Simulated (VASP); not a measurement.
Set up this calculation in VASP 6.6.1, as the native input.

- Task: relaxation of cell and atoms
- Functional: PBE
- Potentials or basis: VASP PAW PBE potentials, release 64 (Ti_sv, Se)
- Cutoff: 520 eV
- k mesh: 9 × 9 × 5
- Occupations: gaussian, width 0.1 eV
- Spin: no spin polarisation
- Further INCAR settings: ALGO = Normal; EDIFF = 1e-07; IBRION = 2; POTIM = 0.3; EDIFFG = -0.005; NSW = 60; ISIF = 3

The structure of TiSe2 lies in POSCAR:

```
TiSe2                                   
1.0
    3.5424807338     -0.0000000000     -0.0000000000
   -1.7712403669      3.0678783063     -0.0000000000
    0.0000000000      0.0000000000      6.6019695325
  Ti              Se            
     1     2
Direct
     0.0000000000000000    0.0000000000000000    0.0000000000000000
     0.3333333300000021    0.6666666699999979    0.2345042440949221
     0.6666666699999979    0.3333333300000021    0.7654957559050779
```

The input as run:

INCAR

```
SYSTEM = TiSe2
ALGO     = Normal         ! electronic algorithm
EDIFF    = 1E-7           ! SCF threshold, eV
EDIFFG   = -0.005         ! ionic threshold
ENCUT    = 520            ! plane-wave cutoff, eV
GGA      = PE             ! functional
IBRION   = 2              ! ionic algorithm
ISIF     = 3              ! what is computed and relaxed
ISMEAR   = 0              ! smearing method
LASPH    = .True.         ! aspherical terms in the spheres
LCHARG   = .False.        ! write CHGCAR
LREAL    = .False.        ! projectors in reciprocal space
LWAVE    = .False.        ! write WAVECAR
NELM     = 120            ! most SCF steps
NSW      = 60             ! ionic steps
POTIM    = 0.3            ! step
PREC     = Accurate       ! precision mode
SIGMA    = 0.1            ! smearing width, eV
```

KPOINTS

```
k-points
0
Gamma
  9 9 5
  0 0 0
```

Potentials or basis: VASP PAW PBE potentials, release 64 (Ti_sv, Se).

The run is started by

```bash
$ cat potpaw_PBE.64/Ti_sv/POTCAR potpaw_PBE.64/Se/POTCAR > POTCAR
$ mpirun -np 1 vasp_std > vasp.out
```

It gave:

```json
{
  "Relaxed volume": "24.16 Å³/atom",
  "Relaxed cell": "a = 3.543 Å, b = 3.543 Å, c = 6.667 Å, α = 90.00°, β = 90.00°, γ = 120.00°",
  "Space group after relaxing (to 0.05 Å)": "P-3m1 (No. 164)",
  "Energy gained by relaxing": "0.1 meV/atom",
  "Ionic steps": "28",
  "Pressure after relaxing": "0.0 GPa",
  "Largest force after relaxing": "0.005 eV/Å",
  "Band gap on the k mesh": "none (metal or under the smearing width)"
}
```

Caveat: this functional lacks dispersion, which binds the layers, so the pressure and a relaxed spacing across them are unreliable.

Run time: 5.8 min on 1 thread of Intel(R) Xeon(R) 6975P-C (Granite Rapids), with other jobs on the host, peak memory 0.24 GiB.
